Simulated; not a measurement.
A calculation with the program of TaS2 (ASE script, structure from a P1 CIF):

run.py

```python
import json

import ase.io
import numpy as np

import dft as az

atoms = ase.io.read("TaS2.cif")
atoms.info.pop("occupancy", None)

calculation = (
    az.Crystal.from_ase(atoms)
    .calculation()
    .kpoints(7, 7, 4)
    .functional("r2scan")
    .pseudopotentials(kind="paw", partial_waves="polarizable")
    .scf(extra_bands=7)
    .occupations(method="cold", width=0.01)
    .density_of_states(energy_step=0.05, projected=True, nscf_kmesh=(11, 11, 6))
    .forces()
    .stress()
    .band_table(publish=True)
)
outcome = calculation.run(threads=2, events_out="events.jsonl")

report = outcome.report
for line in open("events.jsonl"):
    event = json.loads(line)
    if event["event"] == "scf_iter":
        d = event["data"]
        print(f"SCF {d['iter']:3d}  HF = {d['harris_foulkes_ev']:.6f} eV  dr2 = {d['dr2_ev']:.2e} eV")
    elif event["event"] in ("relax_step", "md_step"):
        d = event["data"]
        print(f"{event['event']} {d['step']:3d}  E = {d['lagrangian_ev']:.6f} eV")
np.set_printoptions(precision=5, suppress=True, linewidth=110)
print("converged:", report["converged"], "after", report["n_iterations"], "iterations")
print(f"free energy {report['free_energy_ev']:.6f} eV, Fermi level {report['fermi_energy_ev']:.4f} eV")
for key in ("band_edges_ev", "magnetization_mub", "site_moments_mub", "site_moments_nc_mub", "forces_ev_ang",
                "stress_gpa"):
    if report.get(key) is not None:
        print(key, np.array(report[key]), sep="\n")
```

Contents of TaS2.cif:

```cif
data_TaS2
_cell_length_a 3.29465272
_cell_length_b 3.35855831
_cell_length_c 5.91273750
_cell_angle_alpha 90.67248689
_cell_angle_beta 89.41916246
_cell_angle_gamma 119.47544108
_space_group_name_H-M_alt 'P1'
_space_group_name_Hall 'P 1'
_space_group_IT_number 1
loop_
_space_group_symop_operation_xyz
'x,y,z'
loop_
_atom_site_label
_atom_site_type_symbol
_atom_site_symmetry_multiplicity
_atom_site_Wyckoff_symbol
_atom_site_fract_x
_atom_site_fract_y
_atom_site_fract_z
_atom_site_occupancy
Ta1 Ta 1 a 0.0000000000 0.0000000000 0.0000000000 1
S1 S 1 a 0.6666666667 0.3333333333 0.7500000000 1
S2 S 1 a 0.3333333333 0.6666666667 0.2500000000 1
```

Potentials or basis: built-in PAW polarizable.

Launch:

```bash
$ python run.py
```

The cell isn't the ideal one: cell strained at random at fixed volume.

Q: Write the same calculation in another form: native input, structure typed inline.

A: As run:

input.yaml

```yaml
crystal:
  lattice:
    - [3.29465272, 0.0, 0.0]
    - [-1.6525801306, 2.9238489759, 0.0]
    - [0.0599395123, -0.0458363456, 5.9122560016]
  atoms:
    - { symbol: Ta, position: [0.0, 0.0, 0.0] }
    - { symbol: S, position: [0.6666666667, 0.3333333333, 0.75] }
    - { symbol: S, position: [0.3333333333, 0.6666666667, 0.25] }
hamiltonian:
  xc: r2scan
  pseudopotentials: { kind: paw, partial_waves: polarizable }
kpoints:
  mp_grid: { grid: [7, 7, 4] }
scf:
  occupations: { method: cold, width: 0.01 }
  n_extra_bands: 7
output:
  forces: true
  stress: true
  eigenvalues: true
  dos: { projected: true, de: 0.05, nscf_kmesh: { grid: [11, 11, 6] } }
  write_density: true
  write_potential: true
  elf: true
  volumetric_format: npy
```

Potentials or basis: built-in PAW polarizable.

The run is started by

```bash
$ dft run input.yaml --threads 2 --pin off --max-ram 5120MiB --backend cpu --events-out ev --progress --plain --runs-dir out
```

Both were run:

|  | ASE script, structure from a P1 CIF | native input, structure typed inline |
| --- | --- | --- |
| Pressure | 7.8 GPa | 7.8 GPa |
| Largest force | 0.920 eV/Å | 0.920 eV/Å |
| Band gap on the k mesh | none (metal or under the smearing width) | none (metal or under the smearing width) |
| Density of states at the Fermi level | 1.81 states/eV per cell | 1.81 states/eV per cell |

Keys that steer only the numerical path or the files written may differ.

Caveat: the PAW data sets come from PBE, with cores solved anew for the run's functional, which leaves a small shift of forces and pressure.

Run times: of two timed runs behind this (inputs of 3 atoms), the shorter took 40 s of wall time and the longer 41 s, on 2 threads of Arm Neoverse N1. The hosts were shared, so the times are rough. The program was a development build.
